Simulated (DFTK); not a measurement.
The system is YN.

```xyz
2
Lattice="0.0000 2.4385 2.4385 2.4385 0.0000 2.4385 2.4385 2.4385 0.0000" Properties=species:S:1:pos:R:3 pbc="T T T"
Y    -0.0001    0.0723   -0.0143
N     2.4711    2.4349    2.4272
```

The cell isn't the ideal one: atoms moved at random, drawn with an rms of 0.05 Å.

Base run:

| Quantity | Value |
| --- | --- |
| Program | DFTK 0.8.2 |
| Functional | PBE |
| Potentials or basis | dojo.nc.sr.pbe.v0_4_1.standard.upf (PBE) |
| Cutoff | 1143 eV |
| k mesh | 9 × 9 × 9 |
| Occupations | fermi-dirac, width 0.05 eV |
| Spin | no spin polarisation |

Its results: band gap on the k mesh 0.34 eV, indirect (least direct gap 0.70 eV); pressure 3.1 GPa; largest force 0.164 eV/Å.

Question: The run is repeated on the same cell with these changes: functional from PBE to PBEsol; potentials or basis from dojo.nc.sr.pbe.v0_4_1.standard.upf (PBE) to dojo.nc.sr.pbesol.v0_4_1.standard.upf (PBEsol). What comes out?

Answer: Band gap on the k mesh 0.26 eV, indirect (least direct gap 0.63 eV); pressure -1.9 GPa; largest force 0.148 eV/Å.

Caveats: an odd mesh through Γ misses points on the zone boundary, where band edges often lie.

Wall time of the runs with 2 atoms in the input: PBE single point, 24 min; PBEsol single point, 24 min. They ran on one thread of Intel Xeon Platinum 8488C (Sapphire Rapids). Launch command: `julia --threads=1 run.jl`. This isn't a like-for-like benchmark. The hosts were shared with other jobs, which can slow a run.
